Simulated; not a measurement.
**Mg2PClO4, one structure, two calculations**

Cell: a computed structure from the Materials Project (it need not be an observed phase), taken as it stands.

Space group Pna2_1 (No. 33); a = 11.0679, b = 8.0107, c = 4.8650 Å.

```csv
site,Wyckoff,site symmetry,x,y,z
Mg1,4a,1,0.3725,0.1633,0.5072
Mg3,4a,1,0.6217,0.4016,0.0005
P,4a,1,0.8336,0.1205,0.9529
Cl,4a,1,0.0621,0.3781,0.2576
O17,4a,1,0.7296,0.4602,0.3473
O18,4a,1,0.7331,0.7783,0.3479
O19,4a,1,0.6518,0.6196,0.7687
O21,4a,1,0.9579,0.1231,0.7968
```

One atom of each set is listed.

First run. Computed with an electronic-structure code: DFT, PBE, plane waves and PAW, scalar-relativistic, 420 eV cutoff, Γ-centred 3×3×5 k-points, Fermi–Dirac smearing 0.02 eV.

| site | V_zz (10²¹ V/m²) | η |
| --- | --- | --- |
| Mg1 | -1.18 | 0.51 |
| Mg3 | -1.64 | 0.28 |
| P | 0.92 | 0.49 |
| Cl | -7.47 | 0.33 |
| O17 | 8.48 | 0.52 |
| O18 | 8.65 | 0.49 |
| O19 | 9.27 | 0.42 |
| O21 | 7.94 | 0.30 |

Second run. The same atoms and settings, except that the functional is r2SCAN and the cutoff is 500 eV.

(1) What does the second run give?

## Answers

(1) 

```
site   V_zz     η  change of V_zz
 Mg1  -1.17  0.50           +0.01
 Mg3  -1.65  0.25           -0.01
   P   1.00  0.48           +0.08
  Cl  -6.90  0.32           +0.57
 O17   8.69  0.48           +0.21
 O18   8.85  0.45           +0.20
 O19   9.49  0.41           +0.22
 O21   8.17  0.28           +0.23
```

The largest change of V_zz is on Cl, from -7.47 to -6.90. In per cent, |V_zz| changes by 0 to +1 on Mg, +8 on P, -8 on Cl, +2 to +3 on O (all sites that start above 0.5).

For the second run: The largest force is 0.5 eV/Å, so the atoms aren't at the calculated equilibrium and relaxing them would move these values.

Run times: of two timed runs behind this (inputs of 32 atoms), the shorter needed 2.8 min of wall time and the longer 4.8 min, on one thread of Arm Neoverse V1. Launch command: `dft run input.yaml --threads 1 --pin off --max-ram 2560MiB --backend cpu --events-out ev --progress --plain --runs-dir out`. The hosts were shared, so the times are rough. The program was a development build.
